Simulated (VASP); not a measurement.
# CoH (Fm-3m) in VASP: a series of runs

One crystal, CoH, is run at these levels: LDA, PBE, r2SCAN; tasks: single point, relaxation of cell and atoms.

Program: VASP 6.6.1. These are calculated values, not measurements. Logs are shortened: lines on timing, memory, paths and dates and some standing lists are left out, and cuts for length are marked.

## (1) The structure

The structure is cubic, space group Fm-3m (No. 225). Conventional cell: a = 3.686 Å, b = 3.686 Å, c = 3.686 Å, α = 90.00°, β = 90.00°, γ = 90.00°. Around Co (site symmetry m-3m) lie 6 H at 1.84 Å. Around H (site symmetry m-3m) lie 6 Co at 1.84 Å.

The cell comes from a database or a generator and needn't be the stable form of this composition.

## (2) Single point, LDA, collinear spin, ferromagnetic start

The input, INCAR:

```
  PREC = Accurate
  ENCUT = 520
  EDIFF = 1E-6
  ISMEAR = 0
  SIGMA = 0.05
  LREAL = False
  LASPH = True
  NELM = 100
  ALGO = Normal
  ISIF = 2
  LWAVE = False
  LCHARG = False
  ISPIN = 2
  MAGMOM = 2 0
  LORBIT = 11
  LMAXMIX = 4
  GGA = CA
  ADDGRID = False
```

The input, KPOINTS:

```
Automatic mesh
0
Gamma
  9 9 9
```

The input, POSCAR:

```
CoH
1.0
    0.0000000000      1.8429617100      1.8429617100
    1.8429617100      0.0000000000      1.8429617100
    1.8429617100      1.8429617100      0.0000000000
Co H
1 1
Direct
    0.0000000000      0.0000000000      0.0000000000
    0.5000000000      0.5000000000      0.5000000000
```

Potentials or basis: VASP PAW LDA potentials, release 64 (Co, H_s).

Command:

```bash
> cat potpaw_LDA.64/Co/POTCAR potpaw_LDA.64/H_s/POTCAR > POTCAR
> mpirun -np 1 vasp_std > vasp.out
```

OUTCAR:

```text
PREC = Accurate
   ENCUT = 520
   EDIFF = 1E-6
   ISMEAR = 0
   LREAL = False
   LASPH = True
   NELM = 100
   ISIF = 2
   ISPIN = 2
   LORBIT = 11
   GGA = CA

 Found     35 irreducible k-points:

 Following reciprocal coordinates:
            Coordinates               Weight
  0.000000  0.000000  0.000000      1.000000
  0.111111  0.000000  0.000000      8.000000
  0.222222  0.000000  0.000000      8.000000
  0.333333  0.000000  0.000000      8.000000
  0.444444  0.000000  0.000000      8.000000
  0.111111  0.111111  0.000000      6.000000
   k-points           NKPTS =     35   k-points in BZ     NKDIM =     35   number of bands    NBANDS=     10
   number of dos      NEDOS =    301   number of ions     NIONS =      2
   total plane-waves  NPLWV =   8000
   dimension x,y,z NGX =    20 NGY =   20 NGZ =   20
   dimension x,y,z NGXF=    40 NGYF=   40 NGZF=   40
   ions per type =               1   1
   NGX,Y,Z   is equivalent  to a cutoff of  12.76, 12.76, 12.76 a.u.
   NGXF,Y,Z  is equivalent  to a cutoff of  25.51, 25.51, 25.51 a.u.
 SYSTEM =  unknown system
   PREC   = accura    normal or accurate (medium, high low for compatibility)
   ISTART =      0    job   : 0-new  1-cont  2-samecut
   ICHARG =      2    charge: 1-file 2-atom 10-const
   ISPIN  =      2    spin polarized calculation?
   LNONCOLLINEAR =      F non collinear calculations
   LSORBIT =      F    spin-orbit coupling
   LASPH  =      T    aspherical Exc in radial PAW
   ENCUT  =  520.0 eV  38.22 Ry    6.18 a.u.   4.85  4.85  4.85*2*pi/ulx,y,z
   NELM   =    100;   NELMIN=  2; NELMDL= -5     # of ELM steps
   EDIFF  = 0.1E-05   stopping-criterion for ELM
[... 18 lines left out ...]
     AMIX     =   0.40;   BMIX     =  1.00
     AMIX_MAG =   1.60;   BMIX_MAG =  1.00
  volume/ion in A,a.u.               =       6.26        42.24
  Fermi-wavevector in a.u.,A,eV,Ry     =   1.518968  2.870433 31.392214  2.307263
  Thomas-Fermi vector in A             =   2.628017
   LORBIT       =     11    0 simple, 1 ext, 2 COOP (PROOUT), +10 PAW based schemes
   GGA     = CA    functional components
[... 5 lines left out ...]
 spin polarized calculation
 Gauss-broadening in eV      SIGMA  =   0.05
  energy-cutoff  :      520.00
  volume of cell :       12.52
 maximum number of plane-waves:       347
   NGX =  9   NGY =  9   NGZ =  9

 number of electron      10.0000000 magnetization       2.0000000

 number of electron       9.9999994 magnetization       1.0783492

 Free energy of the ion-electron system (eV)
  ---------------------------------------------------
  ext. energy  EPLUGINS =         0.00000000
  ---------------------------------------------------
  free energy    TOTEN  =       -11.79854336 eV

  energy without entropy =      -11.79672997  energy(sigma->0) =      -11.79763666

 E-fermi :   9.9349     XC(G=0): -13.7032

 val. band max:        9.9202788223   @ k =  -0.3333   0.2222   0.0000
 cond. band min:       9.9409183670   @ k =   0.3333   0.0000   0.0000
 fundamental gap:      0.0206395447
 Fermi energy:         9.9348778800

 spin component 1

 k-point     1 :       0.0000    0.0000    0.0000
  band No.  band energies     occupation
      1      -2.4330      1.00000
      2       7.4711      1.00000
      3       7.4711      1.00000
      4       7.4711      1.00000
      5       8.4926      1.00000
      6       8.4926      1.00000
      7      25.0848      0.00000
      8      30.6312      0.00000
      9      31.1295      0.00000
     10      31.1295      0.00000

 k-point     2 :       0.1111    0.0000    0.0000
  band No.  band energies     occupation
      1      -2.0217      1.00000
      2       7.3304      1.00000
      3       7.5638      1.00000
      4       7.5638      1.00000
      5       8.4405      1.00000
      6       8.4405      1.00000
      7      23.0857      0.00000
      8      28.9120      0.00000
      9      30.9162      0.00000
     10      30.9162      0.00000

 k-point     3 :       0.2222    0.0000    0.0000
  band No.  band energies     occupation
      1      -0.8365      1.00000
      2       6.9327      1.00000
      3       7.6290      1.00000
      4       7.6290      1.00000
      5       8.5031      1.00000
      6       8.5031      1.00000
      7      19.5320      0.00000
      8      26.2343      0.00000
      9      30.5999      0.00000
     10      30.5999      0.00000

 k-point     4 :       0.3333    0.0000    0.0000
  band No.  band energies     occupation
      1       0.9589      1.00000
      2       6.2556      1.00000
      3       7.4504      1.00000
      4       7.4504      1.00000
      5       8.8736      1.00000
      6       8.8736      1.00000
      7      16.2974      0.00000
      8      24.0479      0.00000
      9      30.5184      0.00000
     10      30.5184      0.00000

 k-point     5 :       0.4444    0.0000    0.0000
  band No.  band energies     occupation
      1       2.9851      1.00000
      2       5.1265      1.00000
      3       7.2860      1.00000
      4       7.2860      1.00000
      5       9.1926      1.00000
      6       9.1926      1.00000
      7      14.3086      0.00000
      8      22.8252      0.00000
      9      30.7592      0.00000
     10      30.7592      0.00000

 k-point     6 :       0.1111    0.1111    0.0000
  band No.  band energies     occupation
      1      -1.8924      1.00000
      2       7.2463      1.00000
      3       7.6379      1.00000
      4       7.6379      1.00000
      5       8.2357      1.00000
      6       8.5736      1.00000
      7      23.0078      0.00000
      8      29.1112      0.00000
      9      29.1112      0.00000
     10      29.6418      0.00000

 [... further k-points ...]

 spin component 2

 k-point     1 :       0.0000    0.0000    0.0000
  band No.  band energies     occupation
      1      -2.3633      1.00000
      2       8.4901      1.00000
      3       8.4901      1.00000
      4       8.4901      1.00000
      5       9.4651      1.00000
      6       9.4651      1.00000
      7      25.0961      0.00000
      8      30.6511      0.00000
      9      31.2249      0.00000
     10      31.2249      0.00000

 k-point     2 :       0.1111    0.0000    0.0000
  band No.  band energies     occupation
      1      -1.9524      1.00000
      2       8.3240      1.00000
      3       8.5859      1.00000
      4       8.5859      1.00000
      5       9.4085      1.00000
      6       9.4085      1.00000
      7      23.1339      0.00000
      8      29.0969      0.00000
      9      31.0668      0.00000
     10      31.0668      0.00000

 k-point     3 :       0.2222    0.0000    0.0000
  band No.  band energies     occupation
      1      -0.7669      1.00000
      2       7.8420      1.00000
      3       8.6162      1.00000
      4       8.6162      1.00000
      5       9.5076      1.00000
      6       9.5076      1.00000
      7      19.7213      0.00000
      8      26.4372      0.00000
      9      30.8309      0.00000
     10      30.8309      0.00000

 k-point     4 :       0.3333    0.0000    0.0000
  band No.  band energies     occupation
      1       1.0347      1.00000
      2       6.9943      1.00000
      3       8.3856      1.00000
      4       8.3856      1.00000
      5       9.9409      0.43217
      6       9.9409      0.43217
      7      16.7368      0.00000
      8      24.1685      0.00000
      9      30.7845      0.00000
     10      30.7845      0.00000

 k-point     5 :       0.4444    0.0000    0.0000
  band No.  band energies     occupation
      1       3.0646      1.00000
      2       5.6664      1.00000
      3       8.1970      1.00000
      4       8.1970      1.00000
      5      10.2972      0.00000
      6      10.2972      0.00000
      7      15.0089      0.00000
      8      22.8719      0.00000
      9      31.0039      0.00000
     10      31.0039      0.00000

 k-point     6 :       0.1111    0.1111    0.0000
  band No.  band energies     occupation
      1      -1.8229      1.00000
      2       8.2392      1.00000
      3       8.6636      1.00000
      4       8.6636      1.00000
      5       9.1786      1.00000
      6       9.5509      1.00000
      7      23.0474      0.00000
      8      29.3131      0.00000
      9      29.3131      0.00000
     10      29.7944      0.00000

 [... further k-points ...]

------------------------ aborting loop because EDIFF is reached ----------------------------------------

  FORCE on cell =-STRESS in cart. coord.  units (eV):
  Direction    XX          YY          ZZ          XY          YZ          ZX
  --------------------------------------------------------------------------------------
  -------------------------------------------------------------------------------------
  Total       -1.1013442     -1.1013442     -1.1013442     -0.0000000      0.0000000     -0.0000000
  in kB     -140.9466391   -140.9466391   -140.9466391     -0.0000000      0.0000000     -0.0000000
  external PRESSURE =    -140.9466391 kB  Pullay stress =       0.0000000 kB

 VOLUME and BASIS-vectors are now :
 -----------------------------------------------------------------------------
  energy-cutoff  :      520.00
  volume of cell :       12.52
      direct lattice vectors                 reciprocal lattice vectors
     0.000000000  1.842961710  1.842961710    -0.271302435  0.271302435  0.271302435
     1.842961710  0.000000000  1.842961710     0.271302435 -0.271302435  0.271302435
     1.842961710  1.842961710  0.000000000     0.271302435  0.271302435 -0.271302435

 POSITION                                       TOTAL-FORCE (eV/Angst)
 -----------------------------------------------------------------------------------
      0.00000      0.00000      0.00000         0.000000      0.000000      0.000000
      1.84296      1.84296      1.84296         0.000000      0.000000     -0.000000
 -----------------------------------------------------------------------------------
    total drift:                                0.000000     -0.000000     -0.000000

  FREE ENERGIE OF THE ION-ELECTRON SYSTEM (eV)
  ---------------------------------------------------
  free  energy   TOTEN  =       -11.7985433617 eV

  energy  without entropy=      -11.7967299657  energy(sigma->0) =      -11.79763666

 total charge

# of ion       s       p       d       tot
------------------------------------------
    1        0.403   0.541   7.456   8.400
    2        0.678   0.093   0.000   0.771
--------------------------------------------------
tot          1.081   0.634   7.456   9.171

 magnetization (x)

# of ion       s       p       d       tot
------------------------------------------
    1       -0.005  -0.009   1.110   1.096
    2       -0.010  -0.005   0.000  -0.015
--------------------------------------------------
tot         -0.015  -0.015   1.110   1.081
```

It took 5 s on 1 thread of Intel Xeon 6975P-C (Granite Rapids), shared host; peak memory 0.12 GiB.

These settings aren't checked as converged: the numbers below hold their error.

Results:

| Quantity | Value |
| --- | --- |
| Free energy | -11.7985 eV |
| Pressure | -14.1 GPa |
| Band gap on the k mesh | none (metal or under the smearing width) |
| Net moment | 1.08 μB per cell |
| Site moments | Co +1.10; H -0.01 μB |
| Valence electrons inside the program's atomic spheres | Co 8.40; H 0.77 |

(Part 1 of 2 ends here.)
